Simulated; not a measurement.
Runs of the program on ScS. Symmetry: Fm-3m, No. 225, cubic system. Conventional cell: a = 5.166 Å, b = 5.166 Å, c = 5.166 Å, α = 90.00°, β = 90.00°, γ = 90.00°. Sc (site symmetry m-3m) has 6 S at 2.58 Å as nearest neighbours. S (site symmetry m-3m) is surrounded by 6 Sc at 2.58 Å.

```csv
task,level,cell,k mesh,cutoff (eV),smearing,gap on the mesh (eV),pressure (GPa),relaxed volume (Å³/atom)
phonons,LDA,as given,7 × 7 × 7,234,fermi-dirac 0.05 eV,none,-,-
single point,LDA,as given,9 × 9 × 9,221,gaussian 0.02 eV,none,-4.4,-
relaxation of cell and atoms,RPBE,relaxed,9 × 9 × 9,-,fermi-dirac 0.05 eV,-,0.0,(a)
relaxation of cell and atoms,PBEsol+D3(BJ),relaxed,9 × 9 × 9,-,fermi-dirac 0.05 eV,-,0.0,16.43
band structure,revPBE,as given,9 × 9 × 9,221,fermi-dirac 0.05 eV,-,5.3,-
```

Alike in all rows: potentials or basis all-electron LAPW, scalar-relativistic; no spin polarisation; basis error allowed 0.001 eV/atom.

Q: Fill in the values left out.

A: (a) 18.27.

Caveats: the k mesh is thin for a metal, which can move the energy by tens of meV per atom (some runs); a metal's response needs a denser mesh (some runs).

A gap of «none» marks a metal or a gap under the smearing width.

Runs at the PBE level aren't shown here.

Wall time of the runs: LDA single point (2 atoms), 4.9 s; revPBE band structure (2 atoms), 8.9 s; PBEsol+D3(BJ) cell relaxation (2 atoms), 14 s; RPBE cell relaxation (2 atoms), 15 s; LDA phonon run, 18 s. They ran on one thread of Arm Neoverse V1. Each time covers all that its run computed. The hosts were shared with other jobs. The program was a development build.
